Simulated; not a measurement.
The system is RhPb.

```
CELL_PARAMETERS angstrom
5.67800 0.00000 0.00000
-2.83900 4.91729 0.00000
0.00000 0.00000 4.42800
ATOMIC_POSITIONS crystal
Pb 0.00000 0.00000 0.00000
Pb 0.66667 0.33333 0.50000
Pb 0.33333 0.66667 0.50000
Rh 0.00000 0.50000 0.00000
Rh 0.50000 0.50000 0.00000
Rh 0.50000 0.00000 0.00000
```

| Item | Value |
| --- | --- |
| Program | unnamed code |
| Task | relaxation of cell and atoms |
| Functional | BLYP |
| Potentials or basis | built-in PAW |
| Cutoff | 420 eV (not typed: the program's choice for these potentials) |
| k mesh | 6 × 6 × 6 |
| Occupations | fermi-dirac, width 0.05 eV |
| Spin | no spin polarisation |

At the start: volume 20.61 Å³/atom.

Question: Where does the relaxation end?

Answer: It ends after 5 steps and the volume is 23.07 Å³/atom (+12.0 %); space group P6/mmm (No. 191, to 0.05 Å).

The path:
```csv
step,energy change (eV),largest force (eV/Å),volume (Å³)
1,0.0000,0.0000,123.63
2,-0.5053,0.0000,142.61
3,-0.5383,0.0000,139.32
4,-0.5403,0.0000,138.43
5,-0.5449,0.0000,138.43
```

Final structure:
```xyz
6
Lattice="5.8898 0.0000 0.0000 -2.9449 5.1007 0.0000 0.0000 0.0000 4.6080" Properties=species:S:1:pos:R:3 pbc="T T T"
Pb    0.0000    0.0000    0.0000
Pb    2.9449    1.7002    2.3040
Pb    0.0000    3.4005    2.3040
Rh   -1.4724    2.5504    0.0000
Rh    1.4724    2.5504    0.0000
Rh    2.9449    0.0000    0.0000
```

Caveat: the plane-wave basis is chosen anew once the cell has moved, so the energies of steps on either side of that aren't comparable; the PAW data sets come from PBE, with cores solved anew for the run's functional, which leaves a small shift of forces and pressure.

Run time: the BLYP cell relaxation behind this (6 atoms in its input) took 38 s (wall time) on 2 threads of Arm Neoverse V2, with a peak memory of 0.51 GiB. The command was `dft run input.yaml --threads 2 --pin off --max-ram 5632MiB --backend cpu --events-out ev --progress --plain --runs-dir out`. The host was shared with other jobs. The program was a development build.
